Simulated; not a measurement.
Input for the program (plane-wave DFT, PAW):

```yaml
crystal:
  lattice:
    - [0.0, 2.8009639724, 2.8009639724]
    - [2.8009639724, 0.0, 2.8009639724]
    - [2.8009639724, 2.8009639724, 0.0]
  atoms:
    - { symbol: Fe, position: [0.5, 0.5, 0.5], spin: 2.78 }
    - { symbol: Fe, position: [0.25, 0.25, 0.25], spin: 1.45 }
    - { symbol: Fe, position: [0.75, 0.75, 0.75], spin: 1.45 }
    - { symbol: Si, position: [0.0, 0.0, 0.0] }
basis:
  ecutwfc: 420
kpoints:
  mp_grid: { grid: [14, 14, 14] }
hamiltonian:
  xc: pbesol
scf:
  occupations: { method: gaussian, width: 0.1 }
output:
  forces: true
  stress: true
  eigenvalues: true
  populations: true
magnetization:
  spin_polarized: true
relax:
  adjacent_minimum: "off"
  f_tol: 0.005
  max_steps: 50
  cell: { stress_tol: 0.05 }
```

Run as
```bash
dft run input.yaml --threads 1 --pin off --max-ram 2560MiB --backend cpu --events-out ev --progress --plain --runs-dir out
```

The calculation used DFT PBEsol, scalar-relativistic, plane waves, PAW.

Part of what the program printed, abridged (iterations and final results):

```
SCF iter   1: F=—  HF=-13968.323114 eV  |F-HF|=—  |Δ(HF+E_count)|=         —  Δρ=7.24e-2 (↑5.58e-2 ↓7.24e-2) dr2=4.24e0  dr2_m=1.49e-1  M=5.075 μB ∫|m|=5.264 μB  β_m=0.30  ethr=3.10e-3  ⟨swp⟩=5.3  Hψ=25321  notcnv=0
Mixer restart at iter 1: flushing history
spin=Collinear: Kerker preconditioning applied to the charge; magnetization (m = ρ↑ − ρ↓) channel mixes plain (no charge-response kernel on spin).
SCF iter   2: F=—  HF=-13966.946518 eV  |F-HF|=—  |Δ(HF+E_count)|=    1.38e0  Δρ=3.49e-2 (↑1.22e-2 ↓3.49e-2) dr2=4.68e-1  dr2_m=1.15e-1  M=5.160 μB ∫|m|=5.395 μB  β_m=0.36  ethr=3.10e-3  ⟨swp⟩=2.3  Hψ=12798  notcnv=0  defer=467
SCF iter   3: F=—  HF=-13968.172554 eV  |F-HF|=—  |Δ(HF+E_count)|=    1.23e0  Δρ=1.64e-2 (↑1.42e-2 ↓1.64e-2) dr2=2.17e-1  dr2_m=5.08e-2  M=5.147 μB ∫|m|=5.436 μB  β_m=0.67  ethr=8.99e-4  ⟨swp⟩=2.0  Hψ=8766  notcnv=0  defer=467
SCF iter   4: F=—  HF=-13969.415793 eV  |F-HF|=—  |Δ(HF+E_count)|=         —  Δρ=1.47e-2 (↑1.47e-2 ↓9.17e-3) dr2=2.64e-1  dr2_m=7.15e-3  M=5.082 μB ∫|m|=5.444 μB  β_m=0.67  ethr=4.17e-4  ⟨swp⟩=2.3  Hψ=12337  notcnv=0  defer=478
Mixer restart at iter 4: flushing history
SCF iter   5: F=—  HF=-13969.569154 eV  |F-HF|=—  |Δ(HF+E_count)|=   1.53e-1  Δρ=9.75e-3 (↑9.75e-3 ↓5.90e-3) dr2=5.71e-2  dr2_m=3.69e-3  M=5.003 μB ∫|m|=5.370 μB  β_m=0.59  ethr=4.17e-4  ⟨swp⟩=2.6  Hψ=14108  notcnv=0  defer=481
SCF iter   6: F=—  HF=-13969.546256 eV  |F-HF|=—  |Δ(HF+E_count)|=   2.29e-2  Δρ=3.45e-3 (↑2.94e-3 ↓3.45e-3) dr2=2.89e-2  dr2_m=2.73e-4  M=5.015 μB ∫|m|=5.394 μB  β_m=0.73  ethr=1.10e-4  ⟨swp⟩=2.1  Hψ=12933  notcnv=0  defer=494
SCF iter   7: F=—  HF=-13969.543502 eV  |F-HF|=—  |Δ(HF+E_count)|=         —  Δρ=3.16e-3 (↑3.16e-3 ↓2.18e-3) dr2=1.04e-2  dr2_m=2.47e-4  M=5.011 μB ∫|m|=5.390 μB  β_m=0.73  ethr=5.57e-5  ⟨swp⟩=2.0  Hψ=11478  notcnv=0  defer=494
Mixer restart at iter 7: flushing history
SCF iter   8: F=—  HF=-13969.545454 eV  |F-HF|=—  |Δ(HF+E_count)|=   1.95e-3  Δρ=3.13e-3 (↑3.13e-3 ↓2.34e-3) dr2=8.96e-3  dr2_m=3.23e-4  M=4.989 μB ∫|m|=5.371 μB  β_m=0.57  ethr=1.99e-5  ⟨swp⟩=2.0  Hψ=13904  notcnv=0  defer=494
SCF iter   9: F=—  HF=-13969.544373 eV  |F-HF|=—  |Δ(HF+E_count)|=   1.08e-3  Δρ=1.23e-3 (↑1.23e-3 ↓1.01e-3) dr2=1.46e-3  dr2_m=7.98e-5  M=4.992 μB ∫|m|=5.374 μB  β_m=0.78  ethr=1.72e-5  ⟨swp⟩=2.0  Hψ=9373  notcnv=0  defer=494
SCF iter  10: F=—  HF=-13969.544262 eV  |F-HF|=—  |Δ(HF+E_count)|=   1.12e-4  Δρ=5.42e-4 (↑5.42e-4 ↓4.62e-4) dr2=3.59e-4  dr2_m=2.05e-6  M=4.996 μB ∫|m|=5.378 μB  β_m=0.61  ethr=2.81e-6  ⟨swp⟩=2.5  Hψ=11783  notcnv=0  defer=494
SCF iter  11: F=—  HF=-13969.544185 eV  |F-HF|=—  |Δ(HF+E_count)|=   7.71e-5  Δρ=1.12e-4 (↑1.12e-4 ↓9.47e-5) dr2=9.01e-6  dr2_m=2.15e-6  M=4.994 μB ∫|m|=5.376 μB  β_m=0.79  ethr=6.91e-7  ⟨swp⟩=2.2  Hψ=10220  notcnv=0  defer=494
SCF iter  12: F=—  HF=-13969.544198 eV  |F-HF|=—  |Δ(HF+E_count)|=   1.31e-5  Δρ=5.04e-5 (↑5.04e-5 ↓3.51e-5) dr2=3.08e-6  dr2_m=6.06e-8  M=4.994 μB ∫|m|=5.376 μB  β_m=0.89  ethr=1.73e-8  ⟨swp⟩=2.0  Hψ=9975  notcnv=0  defer=494
SCF iter  13: F=—  HF=-13969.544197 eV  |F-HF|=—  |Δ(HF+E_count)|=   1.74e-7  Δρ=2.24e-5 (↑2.24e-5 ↓1.47e-5) dr2=2.46e-7  dr2_m=4.13e-8  M=4.995 μB ∫|m|=5.376 μB  β_m=0.95  ethr=5.93e-9  ⟨swp⟩=2.0  Hψ=9904  notcnv=0  defer=494
SCF iter  14: F=—  HF=-13969.544197 eV  |F-HF|=—  |Δ(HF+E_count)|=   5.58e-9  Δρ=7.42e-6 (↑2.25e-6 ↓7.42e-6) dr2=2.93e-8  dr2_m=5.08e-9  M=4.995 μB ∫|m|=5.376 μB  β_m=0.97  ethr=4.73e-10  ⟨swp⟩=2.1  Hψ=9843  notcnv=0  defer=494
SCF iter  15: F=-13969.544197 eV  HF=-13969.544197 eV  |F-HF|=7.63e-8  |Δ(HF+E_count)|=   1.13e-8  Δρ=8.20e-6 (↑5.92e-6 ↓8.20e-6) dr2=8.16e-8  dr2_m=9.75e-10  M=4.995 μB ∫|m|=5.376 μB  ethr=5.63e-11  ⟨swp⟩=6.5  Hψ=27172  notcnv=0
SCF 1 converged in 15 iterations: F = -13969.544197 eV  dr2 = 8.16e-8
relax step   1: F+E_penalty+E_count = -13969.54419732 eV  Δ(F+E_penalty+E_count) = +0.000e0 eV  max|allowed force component| = 1.619e-17 eV/Å  Δτ_max = 0.0000 Å  P = -8.499 GPa  Ω = 43.949 Å³  (15 SCF iters, dr2 threshold 1.00e-7 eV, accepted)
Crystal: 4 atoms, lattice volume = 42.961 Å³
Initial density: handed on by an earlier stage of this run
Starting moments: Σ|m| = 5.68 μB on 3 of 4 sites; this step starts from the density that it was given
Initial wavefunctions: those handed on with the density
SCF iter   1: F=—  HF=-13969.581898 eV  |F-HF|=—  |Δ(HF+E_count)|=         —  Δρ=9.60e-3 (↑9.60e-3 ↓2.70e-3) dr2=2.07e-2  dr2_m=1.31e-2  M=4.854 μB ∫|m|=5.210 μB  β_m=0.30  ethr=4.02e-5  ⟨swp⟩=1.0  Hψ=32211  notcnv=0
spin=Collinear: Kerker preconditioning applied to the charge; magnetization (m = ρ↑ − ρ↓) channel mixes plain (no charge-response kernel on spin).
SCF iter   2: F=—  HF=-13969.576000 eV  |F-HF|=—  |Δ(HF+E_count)|=   5.90e-3  Δρ=4.56e-3 (↑4.56e-3 ↓2.13e-3) dr2=3.59e-3  dr2_m=4.04e-3  M=4.873 μB ∫|m|=5.230 μB  β_m=0.43  ethr=3.98e-5  ⟨swp⟩=2.0  Hψ=10189  notcnv=0
SCF iter   3: F=—  HF=-13969.578464 eV  |F-HF|=—  |Δ(HF+E_count)|=   2.46e-3  Δρ=1.58e-3 (↑1.23e-3 ↓1.58e-3) dr2=9.17e-5  dr2_m=7.27e-4  M=4.873 μB ∫|m|=5.229 μB  β_m=0.70  ethr=6.90e-6  ⟨swp⟩=2.1  Hψ=8767  notcnv=0
SCF iter   4: F=—  HF=-13969.582251 eV  |F-HF|=—  |Δ(HF+E_count)|=   3.79e-3  Δρ=6.99e-4 (↑4.54e-4 ↓6.99e-4) dr2=5.67e-4  dr2_m=8.42e-6  M=4.862 μB ∫|m|=5.217 μB  β_m=0.85  ethr=1.76e-7  ⟨swp⟩=2.1  Hψ=12725  notcnv=0
SCF iter   5: F=—  HF=-13969.582775 eV  |F-HF|=—  |Δ(HF+E_count)|=   5.24e-4  Δρ=4.25e-4 (↑4.25e-4 ↓3.49e-4) dr2=7.38e-5  dr2_m=4.02e-5  M=4.855 μB ∫|m|=5.210 μB  β_m=0.87  ethr=1.76e-7  ⟨swp⟩=2.5  Hψ=12790  notcnv=0
SCF iter   6: F=—  HF=-13969.582812 eV  |F-HF|=—  |Δ(HF+E_count)|=   3.71e-5  Δρ=3.71e-4 (↑3.71e-4 ↓1.89e-4) dr2=3.38e-5  dr2_m=1.91e-5  M=4.849 μB ∫|m|=5.204 μB  β_m=0.89  ethr=1.42e-7  ⟨swp⟩=2.0  Hψ=12499  notcnv=0
SCF iter   7: F=—  HF=-13969.582781 eV  |F-HF|=—  |Δ(HF+E_count)|=   3.06e-5  Δρ=1.86e-4 (↑1.86e-4 ↓9.18e-5) dr2=1.58e-5  dr2_m=2.89e-6  M=4.847 μB ∫|m|=5.201 μB  β_m=0.95  ethr=6.50e-8  ⟨swp⟩=2.1  Hψ=12101  notcnv=0
SCF iter   8: F=—  HF=-13969.582805 eV  |F-HF|=—  |Δ(HF+E_count)|=   2.31e-5  Δρ=5.22e-5 (↑4.84e-5 ↓5.22e-5) dr2=4.96e-7  dr2_m=9.25e-7  M=4.848 μB ∫|m|=5.202 μB  β_m=0.97  ethr=3.04e-8  ⟨swp⟩=2.0  Hψ=11760  notcnv=0
SCF iter   9: F=—  HF=-13969.582805 eV  |F-HF|=—  |Δ(HF+E_count)|=   1.92e-7  Δρ=2.10e-5 (↑1.30e-5 ↓2.10e-5) dr2=3.78e-7  dr2_m=1.25e-8  M=4.848 μB ∫|m|=5.202 μB  β_m=0.99  ethr=9.53e-10  ⟨swp⟩=2.1  Hψ=11031  notcnv=0
SCF iter  10: F=—  HF=-13969.582805 eV  |F-HF|=—  |Δ(HF+E_count)|=   9.33e-8  Δρ=2.02e-5 (↑1.71e-5 ↓2.02e-5) dr2=4.55e-7  dr2_m=2.77e-8  M=4.848 μB ∫|m|=5.202 μB  β_m=0.99  ethr=7.26e-10  ⟨swp⟩=2.0  Hψ=10794  notcnv=0
SCF iter  11: F=-13969.582805 eV  HF=-13969.582805 eV  |F-HF|=1.97e-7  |Δ(HF+E_count)|=   5.12e-8  Δρ=1.59e-5 (↑6.92e-6 ↓1.59e-5) dr2=2.07e-7  dr2_m=1.36e-8  M=4.848 μB ∫|m|=5.202 μB  ethr=7.26e-10  ⟨swp⟩=2.3  Hψ=21358  notcnv=0
SCF 2 converged in 11 iterations: F = -13969.582805 eV  dr2 = 2.07e-7
relax step   2: F+E_penalty+E_count = -13969.58280457 eV  Δ(F+E_penalty+E_count) = -3.861e-2 eV  max|allowed force component| = 1.804e-16 eV/Å  Δτ_max = 0.0000 Å  P = -3.767 GPa  Ω = 42.961 Å³  energy of the carried Pulay correction = +5.459e-4 eV  (11 SCF iters, dr2 threshold 4.00e-7 eV, accepted)
Crystal: 4 atoms, lattice volume = 42.206 Å³
SCF iter   1: F=—  HF=-13969.594992 eV  |F-HF|=—  |Δ(HF+E_count)|=         —  Δρ=8.81e-3 (↑8.81e-3 ↓2.85e-3) dr2=1.57e-2  dr2_m=1.19e-2  M=4.717 μB ∫|m|=5.051 μB  β_m=0.65  ethr=3.08e-5  ⟨swp⟩=1.0  Hψ=32144  notcnv=0
SCF iter   2: F=—  HF=-13969.592371 eV  |F-HF|=—  |Δ(HF+E_count)|=   2.62e-3  Δρ=5.92e-3 (↑5.92e-3 ↓4.03e-3) dr2=2.84e-2  dr2_m=3.80e-4  M=4.780 μB ∫|m|=5.117 μB  β_m=0.34  ethr=3.03e-5  ⟨swp⟩=2.0  Hψ=14540  notcnv=0
SCF iter   3: F=—  HF=-13969.588450 eV  |F-HF|=—  |Δ(HF+E_count)|=   3.92e-3  Δρ=2.09e-3 (↑2.04e-3 ↓2.09e-3) dr2=4.46e-5  dr2_m=1.63e-3  M=4.736 μB ∫|m|=5.070 μB  β_m=0.61  ethr=3.03e-5  ⟨swp⟩=2.5  Hψ=13729  notcnv=0  defer=14
SCF iter   4: F=—  HF=-13969.591441 eV  |F-HF|=—  |Δ(HF+E_count)|=   2.99e-3  Δρ=6.42e-4 (↑1.93e-4 ↓6.42e-4) dr2=1.34e-4  dr2_m=5.16e-5  M=4.718 μB ∫|m|=5.051 μB  β_m=0.77  ethr=8.58e-8  ⟨swp⟩=2.2  Hψ=14265  notcnv=0  defer=15
SCF iter   5: F=—  HF=-13969.591793 eV  |F-HF|=—  |Δ(HF+E_count)|=   3.52e-4  Δρ=2.08e-4 (↑2.08e-4 ↓7.16e-5) dr2=9.46e-6  dr2_m=5.11e-6  M=4.706 μB ∫|m|=5.036 μB  β_m=0.73  ethr=8.58e-8  ⟨swp⟩=2.6  Hψ=13299  notcnv=0  defer=15
SCF iter   6: F=—  HF=-13969.591789 eV  |F-HF|=—  |Δ(HF+E_count)|=   3.84e-6  Δρ=7.54e-5 (↑7.54e-5 ↓7.54e-5) dr2=5.06e-6  dr2_m=8.82e-7  M=4.705 μB ∫|m|=5.035 μB  β_m=0.84  ethr=1.82e-8  ⟨swp⟩=2.1  Hψ=9999  notcnv=0  defer=15
SCF iter   7: F=—  HF=-13969.591794 eV  |F-HF|=—  |Δ(HF+E_count)|=   5.43e-6  Δρ=1.23e-4 (↑1.23e-4 ↓3.45e-5) dr2=2.66e-6  dr2_m=2.21e-6  M=4.705 μB ∫|m|=5.035 μB  β_m=0.80  ethr=9.74e-9  ⟨swp⟩=2.0  Hψ=12491  notcnv=0  defer=15
SCF iter   8: F=—  HF=-13969.591795 eV  |F-HF|=—  |Δ(HF+E_count)|=   1.35e-7  Δρ=3.93e-5 (↑3.22e-5 ↓3.93e-5) dr2=2.27e-7  dr2_m=4.33e-7  M=4.705 μB ∫|m|=5.035 μB  β_m=0.90  ethr=5.12e-9  ⟨swp⟩=2.4  Hψ=11064  notcnv=0  defer=15
SCF iter   9: F=—  HF=-13969.591795 eV  |F-HF|=—  |Δ(HF+E_count)|=   6.59e-7  Δρ=2.00e-5 (↑2.00e-5 ↓1.07e-5) dr2=1.43e-7  dr2_m=5.21e-8  M=4.704 μB ∫|m|=5.034 μB  β_m=0.94  ethr=4.37e-10  ⟨swp⟩=2.7  Hψ=13301  notcnv=0  defer=15
SCF iter  10: F=-13969.591795 eV  HF=-13969.591795 eV  |F-HF|=2.60e-7  |Δ(HF+E_count)|=   2.48e-7  Δρ=1.65e-5 (↑8.98e-6 ↓1.65e-5) dr2=2.76e-7  dr2_m=6.09e-9  M=4.704 μB ∫|m|=5.034 μB  ethr=2.74e-10  ⟨swp⟩=4.1  Hψ=26554  notcnv=0
SCF 3 converged in 10 iterations: F = -13969.591795 eV  dr2 = 2.76e-7
relax step   3: F+E_penalty+E_count = -13969.59179516 eV  Δ(F+E_penalty+E_count) = -8.991e-3 eV  max|allowed force component| = 1.503e-16 eV/Å  Δτ_max = 0.0000 Å  P = +0.186 GPa  Ω = 42.206 Å³  energy of the carried Pulay correction = +9.716e-4 eV  (10 SCF iters, dr2 threshold 4.00e-7 eV, accepted)
Crystal: 4 atoms, lattice volume = 42.241 Å³
SCF iter   1: F=—  HF=-13969.591802 eV  |F-HF|=—  |Δ(HF+E_count)|=         —  Δρ=4.30e-4 (↑4.30e-4 ↓1.49e-4) dr2=3.48e-5  dr2_m=2.96e-5  M=4.710 μB ∫|m|=5.041 μB  β_m=0.65  ethr=6.59e-8  ⟨swp⟩=2.0  Hψ=30991  notcnv=0
SCF iter   2: F=—  HF=-13969.591796 eV  |F-HF|=—  |Δ(HF+E_count)|=   6.11e-6  Δρ=2.72e-4 (↑2.72e-4 ↓1.98e-4) dr2=6.36e-5  dr2_m=5.75e-7  M=4.707 μB ∫|m|=5.038 μB  β_m=0.34  ethr=6.59e-8  ⟨swp⟩=2.0  Hψ=12729  notcnv=0
SCF iter   3: F=—  HF=-13969.591788 eV  |F-HF|=—  |Δ(HF+E_count)|=   8.02e-6  Δρ=1.09e-4 (↑1.09e-4 ↓1.06e-4) dr2=1.11e-7  dr2_m=4.43e-6  M=4.709 μB ∫|m|=5.040 μB  β_m=0.60  ethr=6.59e-8  ⟨swp⟩=2.4  Hψ=11786  notcnv=0
SCF iter   4: F=—  HF=-13969.591795 eV  |F-HF|=—  |Δ(HF+E_count)|=   6.81e-6  Δρ=4.18e-5 (↑4.18e-5 ↓3.62e-5) dr2=1.60e-6  dr2_m=1.46e-7  M=4.710 μB ∫|m|=5.041 μB  β_m=0.55  ethr=2.13e-10  ⟨swp⟩=2.8  Hψ=14313  notcnv=0
SCF iter   5: F=—  HF=-13969.591795 eV  |F-HF|=—  |Δ(HF+E_count)|=   5.79e-7  Δρ=1.94e-5 (↑1.94e-5 ↓1.40e-5) dr2=1.92e-7  dr2_m=4.67e-8  M=4.711 μB ∫|m|=5.042 μB  β_m=0.55  ethr=2.13e-10  ⟨swp⟩=3.0  Hψ=13855  notcnv=0
SCF iter   6: F=—  HF=-13969.591795 eV  |F-HF|=—  |Δ(HF+E_count)|=   1.92e-7  Δρ=9.12e-6 (↑9.12e-6 ↓6.88e-6) dr2=3.81e-9  dr2_m=2.25e-8  M=4.711 μB ∫|m|=5.042 μB  β_m=0.76  ethr=2.13e-10  ⟨swp⟩=2.1  Hψ=11533  notcnv=0
SCF iter   7: F=—  HF=-13969.591796 eV  |F-HF|=—  |Δ(HF+E_count)|=   4.88e-8  Δρ=5.50e-6 (↑5.50e-6 ↓5.07e-6) dr2=6.43e-9  dr2_m=9.84e-9  M=4.711 μB ∫|m|=5.042 μB  β_m=0.88  ethr=7.33e-12  ⟨swp⟩=3.0  Hψ=14089  notcnv=0
SCF iter   8: F=—  HF=-13969.591796 eV  |F-HF|=—  |Δ(HF+E_count)|=   2.56e-8  Δρ=1.42e-6 (↑7.56e-7 ↓1.42e-6) dr2=4.00e-10  dr2_m=4.04e-10  M=4.711 μB ∫|m|=5.042 μB  β_m=0.94  ethr=7.33e-12  ⟨swp⟩=2.6  Hψ=12521  notcnv=0
SCF iter   9: F=-13969.591796 eV  HF=-13969.591796 eV  |F-HF|=2.37e-9  |Δ(HF+E_count)|=   6.15e-9  Δρ=1.83e-6 (↑7.15e-7 ↓1.83e-6) dr2=2.54e-9  dr2_m=2.53e-10  M=4.711 μB ∫|m|=5.042 μB  ethr=1.00e-12  ⟨swp⟩=1.0  Hψ=20905  notcnv=0
SCF 4 converged in 9 iterations: F = -13969.591796 eV  dr2 = 2.54e-9
relax step   4: F+E_penalty+E_count = -13969.59179557 eV  Δ(F+E_penalty+E_count) = -4.075e-7 eV  max|allowed force component| = 9.946e-17 eV/Å  Δτ_max = 0.0000 Å  P = -0.003 GPa  Ω = 42.241 Å³  energy of the carried Pulay correction = +9.517e-4 eV  (9 SCF iters, dr2 threshold 8.63e-8 eV, accepted)
Initial wavefunctions: pseudopotential atomic-orbital guess (no wavefunctions were taken with the density)
SCF iter   1: F=—  HF=-13969.590994 eV  |F-HF|=—  |Δ(HF+E_count)|=         —  Δρ=5.02e-5 (↑5.02e-5 ↓4.73e-5) dr2=1.58e-6  dr2_m=5.31e-8  M=4.711 μB ∫|m|=5.043 μB  β_m=0.65  ethr=1.66e-7  ⟨swp⟩=3.1  Hψ=46105  notcnv=0
SCF iter   2: F=—  HF=-13969.590993 eV  |F-HF|=—  |Δ(HF+E_count)|=   4.27e-7  Δρ=6.73e-5 (↑6.73e-5 ↓1.62e-5) dr2=1.81e-6  dr2_m=3.79e-7  M=4.711 μB ∫|m|=5.042 μB  β_m=0.30  ethr=3.04e-9  ⟨swp⟩=2.0  Hψ=12331  notcnv=0
SCF iter   3: F=—  HF=-13969.590993 eV  |F-HF|=—  |Δ(HF+E_count)|=   2.72e-7  Δρ=1.84e-5 (↑1.12e-5 ↓1.84e-5) dr2=3.45e-8  dr2_m=2.53e-8  M=4.711 μB ∫|m|=5.043 μB  β_m=0.52  ethr=3.04e-9  ⟨swp⟩=2.3  Hψ=10856  notcnv=0
SCF iter   4: F=—  HF=-13969.590993 eV  |F-HF|=—  |Δ(HF+E_count)|=   3.97e-7  Δρ=6.09e-6 (↑6.09e-6 ↓1.62e-6) dr2=1.75e-8  dr2_m=3.73e-9  M=4.711 μB ∫|m|=5.043 μB  β_m=0.57  ethr=6.64e-11  ⟨swp⟩=2.2  Hψ=11809  notcnv=0
SCF iter   5: F=—  HF=-13969.590993 eV  |F-HF|=—  |Δ(HF+E_count)|=   5.09e-8  Δρ=3.94e-6 (↑3.94e-6 ↓1.65e-6) dr2=9.86e-9  dr2_m=1.03e-9  M=4.711 μB ∫|m|=5.043 μB  β_m=0.54  ethr=3.36e-11  ⟨swp⟩=2.0  Hψ=10056  notcnv=0
SCF iter   6: F=—  HF=-13969.590993 eV  |F-HF|=—  |Δ(HF+E_count)|=   3.67e-8  Δρ=1.56e-6 (↑1.56e-6 ↓1.11e-6) dr2=2.98e-9  dr2_m=2.42e-11  M=4.711 μB ∫|m|=5.043 μB  β_m=0.61  ethr=1.90e-11  ⟨swp⟩=2.0  Hψ=10065  notcnv=0
SCF iter   7: F=—  HF=-13969.590993 eV  |F-HF|=—  |Δ(HF+E_count)|=   1.45e-8  Δρ=9.84e-7 (↑5.07e-7 ↓9.84e-7) dr2=3.66e-10  dr2_m=1.58e-10  M=4.711 μB ∫|m|=5.043 μB  β_m=0.80  ethr=5.73e-12  ⟨swp⟩=2.3  Hψ=11631  notcnv=0
SCF iter   8: F=—  HF=-13969.590993 eV  |F-HF|=—  |Δ(HF+E_count)|=   4.71e-9  Δρ=1.19e-6 (↑1.19e-6 ↓4.88e-7) dr2=4.16e-10  dr2_m=2.28e-10  M=4.711 μB ∫|m|=5.043 μB  β_m=0.90  ethr=1.00e-12  ⟨swp⟩=3.0  Hψ=14964  notcnv=0
SCF iter   9: F=—  HF=-13969.590993 eV  |F-HF|=—  |Δ(HF+E_count)|=   1.34e-9  Δρ=1.77e-7 (↑1.23e-7 ↓1.77e-7) dr2=3.24e-11  dr2_m=8.41e-13  M=4.711 μB ∫|m|=5.043 μB  β_m=0.86  ethr=1.00e-12  ⟨swp⟩=2.3  Hψ=11663  notcnv=0
SCF iter  10: F=-13969.590993 eV  HF=-13969.590993 eV  |F-HF|=1.46e-11  |Δ(HF+E_count)|=  8.00e-11  Δρ=1.43e-7 (↑8.06e-8 ↓1.43e-7) dr2=1.89e-11  dr2_m=9.52e-13  M=4.711 μB ∫|m|=5.043 μB  ethr=1.00e-12  ⟨swp⟩=3.1  Hψ=24527  notcnv=0
SCF 5 converged in 10 iterations: F = -13969.590993 eV  dr2 = 1.89e-11
SCF converged after 10 iterations
Magnetization: 4.7110 μB (28.3555 up, 23.6445 down)
Absolute magnetization: 5.0432 μB (∫|ρ↑−ρ↓|, with the PAW one-centre terms)
Spin contamination: 0.0701 ħ² per cell (⟨S²⟩ above its minimum at these occupations)
Per-site moments (μB) at R_I (Å): [(2.45394361, 0.98746621), (1.18040985, 0.98746621), (1.18040985, 0.98746621), (-0.04606134, 0.98746621)]
Free energy (F): -13969.590993 eV
Harris-Foulkes:  -13969.590993 eV  (|F-HF|=1.46e-11)
Internal energy: -13969.573837 eV  (E = F + TS)
E sigma→0 (E₀):  -13969.582415 eV
Entropy (-TS):   -0.017157 eV (-4.289 meV/atom)
Fermi energy:    18.927926 eV
--- Per-component energies (eV) ---
  E_band       = -572.998651
  E_kinetic    = 1111.372499
  E_local      = -6877.721975  (includes V_loc(G=0)·N_el)
  E_nonlocal   = 679.158472
  E_hartree    = 2958.356769
  E_xc         = -412.563758
  E_vxc        = -509.826526  (∫ρ·V_xc dr)
  E_paw        = -4502.335732  (= ΣΔE_a)
  E_vpaw       = -892.697517  (= ΣTr[D̂ρ^β])
  E_aug_tail   = 0.002791  (compensation charges beyond the density's cutoff)
  E_ewald      = -6926.412069
  E_core_change = 0.569166  (= ΣΔE_core)
  E_smearing   = -0.017157  (= −TS)
--- Forces (eV/Å), atoms counted from 1 ---
  atom   1  Fe     0.00000000     0.00000000     0.00000000
  atom   2  Fe     0.00000000     0.00000000     0.00000000
  atom   3  Fe     0.00000000     0.00000000     0.00000000
  atom   4  Si     0.00000000     0.00000000     0.00000000
--- Stress (GPa, compression-positive) ---
       -0.020380       0.000000       0.000000
        0.000000      -0.020380       0.000000
        0.000000       0.000000      -0.020380
  P = ⅓ Tr σ = -0.0204 GPa (-0.204 kbar)
--- Band table (eV; the first three rows and the last of 208) ---
  k-point 0 ↑: bands = ["-69.4463", "-68.1266", "-68.1058", "-35.6453", "-35.6453", "-35.6453", "-34.3784", "-34.3784", "-34.3784", "-34.2887", "-34.2887", "-34.2887", "7.0405", "14.1153", "14.1153", "14.4162", "14.4162", "14.4162", "15.5403", "15.5403", "15.5403", "17.7624", "17.7624", "18.3349", "18.3349", "18.3349", "18.7893", "18.7893", "23.0156", "23.4217", "23.4217", "23.4217", "24.5482", "24.5482", "24.5482"]
  k-point 1 ↑: bands = ["-69.4462", "-68.1264", "-68.1061", "-35.6456", "-35.6456", "-35.6453", "-34.3771", "-34.3771", "-34.3762", "-34.2911", "-34.2896", "-34.2896", "7.1152", "14.0332", "14.0332", "14.3402", "14.5549", "14.5549", "15.5234", "15.5352", "15.5352", "17.7530", "17.7530", "18.2431", "18.2744", "18.2744", "18.7918", "18.7918", "22.6599", "23.3431", "23.3431", "23.5356", "24.5679", "24.6266", "24.6266"]
  k-point 2 ↑: bands = ["-69.4458", "-68.1259", "-68.1070", "-35.6466", "-35.6466", "-35.6454", "-34.3735", "-34.3735", "-34.3703", "-34.2977", "-34.2923", "-34.2923", "7.3361", "13.9289", "13.9289", "14.1210", "14.8192", "14.8192", "15.4529", "15.5259", "15.5259", "17.7227", "17.7227", "18.0297", "18.1251", "18.1251", "18.7769", "18.7769", "21.9634", "23.1842", "23.1842", "23.3497", "24.7198", "24.7198", "25.0625"]
  k-point 103 ↓: bands = ["-66.7315", "-66.7296", "-66.5645", "-33.1728", "-33.1002", "-33.0552", "-33.0463", "-32.9381", "-32.9361", "-32.7501", "-32.7262", "-32.6968", "10.1955", "13.0729", "13.5802", "14.4436", "15.9068", "16.8586", "16.8879", "17.1252", "17.6804", "17.8283", "18.1319", "18.7192", "19.6409", "19.7047", "19.7842", "19.8955", "20.5577", "20.6128", "20.6233", "25.7138", "26.7775", "27.2366", "27.9470"]
--- Relaxed structure (4 steps of the walk, 4 accepted, 1 SCFs on fresh bases) ---
  F+E_penalty+E_count = -13969.59099337 eV   max|allowed force component| = 1.272e-16 eV/Å   (the final SCF, on the basis selected at the relaxed cell)
  cell:  # Å, volume = 42.2409 Å³
    - [0.0, 2.76418853, 2.76418853]
    - [2.76418853, 0.0, 2.76418853]
    - [2.76418853, 2.76418853, 0.0]
  atoms:
    - { symbol: Fe, position: [0.5, 0.5, 0.5] }
    - { symbol: Fe, position: [0.25, 0.25, 0.25] }
    - { symbol: Fe, position: [0.75, 0.75, 0.75] }
    - { symbol: Si, position: [0.0, 0.0, 0.0] }
--- Löwdin populations: 4 sites ---
  site symbol q [e]    m [muB]
     0     Fe     15.5156     2.5139
     1     Fe     15.7608     1.2117
     2     Fe     15.7608     1.2117
     3     Si      4.3437    -0.1282
  spilling = 0.011906 (of n_electrons = 52.000000)
```

The relaxation met its thresholds.

The run took 2.3 min on 1 thread of Arm Neoverse V2 (shared host), peak memory 0.54 GiB.

Only parallel moments were tried here.